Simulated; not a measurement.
# LaN under changes of volume

One of the cells (21.938 Å³/atom); the others are scaled copies at fixed shape and fractional positions:

```
La N
1.0
     4.13622    0.00000    0.00000
    -2.06811    3.58207    0.00000
     0.00000    0.00000    5.92259
La N
2 2
Direct
  0.66667 0.33333 0.49755
  0.33333 0.66667 0.99755
  0.66667 0.33333 0.91245
  0.33333 0.66667 0.41245
```

The cell comes from a database or a generator and needn't be the stable form of this composition.

```yaml
Program: an electronic-structure code
Functional: LDA
Potentials_or_basis: built-in PAW
Cutoff: "420 eV (not typed: the program's choice for these potentials)"
k_mesh: 8 × 8 × 5
Occupations: fermi-dirac, width 0.05 eV
Spin: no spin polarisation
```

```tsv
volume (Å³/atom)	energy over the lowest point (meV/atom)	pressure (GPa)	gap on the mesh (eV)	largest force (eV/Å)
20.621	1.23	1.6	0.88	0.066
21.060	0.00	-0.7	0.92	0.028
21.499	?	?	?	?
21.938	14.77	-4.6	0.99	0.041
22.376	29.66	-6.3	1.02	0.072
22.815	48.92	-7.8	1.04	0.101
23.254	72.05	-9.1	1.06	0.129
```

**Question.** What does the run at 21.499 Å³/atom give?

**Answer.** Energy over the lowest point 4.73 meV/atom; pressure -2.7 GPa; gap on the mesh 0.96 eV; largest force 0.008 eV/Å.

Worked out: A Birch-Murnaghan fit of order 3 (a polynomial in V^(-2/3)) to the other rows has its minimum at 20.93 Å³/atom with B0 = V·E''(V) = 107 GPa and B' = 4.1 at fixed shape and positions, which overstates the stiffness. It gives 4.70 meV/atom at 21.499 Å³/atom, against the run's 4.73, and -dE/dV = -2.7 GPa, against -2.7. A parabola through the other rows of the gap, of slope 1.69 eV per unit of ln V there, gives 0.96 eV, against the run's 0.96.

Energies are extrapolated to zero smearing.

Caveats: odd divisions of the mesh miss points on the zone boundary, where band edges often lie, so the gap on the mesh can be too wide; spin-orbit coupling is left out, which moves the levels of the heavy elements; the PAW data sets come from PBE, with cores solved anew for the run's functional, which leaves a small shift of forces and pressure.

A mesh can miss the band edges.

Timing: 7 timed runs behind this (LDA single point; inputs of 4 atoms) needed 3.1 to 5.3 s of wall time each (median 4.2 s), on 2 threads of Arm Neoverse V1. Launch command: `dft run input.yaml --threads 2 --pin off --max-ram 5632MiB --backend cpu --events-out ev --progress --plain --runs-dir out`. The hosts were shared, and the program was a development build.
